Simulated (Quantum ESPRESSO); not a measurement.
**NbAl3 under changes of volume**

One of the cells (15.774 Å³/atom); the others are scaled copies at fixed shape and fractional positions:

```
Nb Al
1.0
    -1.91698    1.91698    4.29245
     1.91698   -1.91698    4.29245
     1.91698    1.91698   -4.29245
Nb Al
1 3
Direct
  0.00000 0.00000 0.00000
  0.25000 0.75000 0.50000
  0.75000 0.25000 0.50000
  0.50000 0.50000 0.00000
```

The cell comes from a database or a generator and needn't be the stable form of this composition.

| Item | Value |
| --- | --- |
| Program | Quantum ESPRESSO 7.5 |
| Functional | PBEsol |
| Potentials or basis | GBRV 1.5 PBEsol |
| Cutoff | 612 eV |
| Density cutoff | 4898 eV |
| k mesh | 10 × 10 × 10 |
| Occupations | fermi-dirac, width 0.05 eV |
| Spin | no spin polarisation |

```tsv
volume (Å³/atom)	energy over the lowest point (meV/atom)	pressure (GPa)
14.828	18.29	7.8
15.143	6.17	4.4
15.459	0.28	1.4
15.774	0.00	-1.3
16.089	4.80	-3.7
16.405	14.17	-5.9
16.720	?	?
```

Task: What does the run at 16.720 Å³/atom give?

Result: Energy over the lowest point 27.68 meV/atom; pressure -7.9 GPa.

Worked out: A Birch-Murnaghan fit of order 3 (a polynomial in V^(-2/3)) to the other rows has its minimum at 15.63 Å³/atom with B0 = V·E''(V) = 134 GPa and B' = 4.2 at fixed shape and positions, which overstates the stiffness. It gives 27.63 meV/atom at 16.720 Å³/atom, against the run's 27.68, and -dE/dV = -7.8 GPa, against -7.9.

Energies are extrapolated to zero smearing.

Run times: 7 timed runs behind this (PBEsol single point; inputs of 4 atoms) took 48 to 52 s of wall time each (median 50 s), on 2 MPI ranks of Intel Xeon Platinum 8375C (Ice Lake). Launch command: `OMP_NUM_THREADS=1 mpirun -n 2 pw.x -nk 2 -in pw.in > pw.out`. The hosts were shared, so the times are rough.
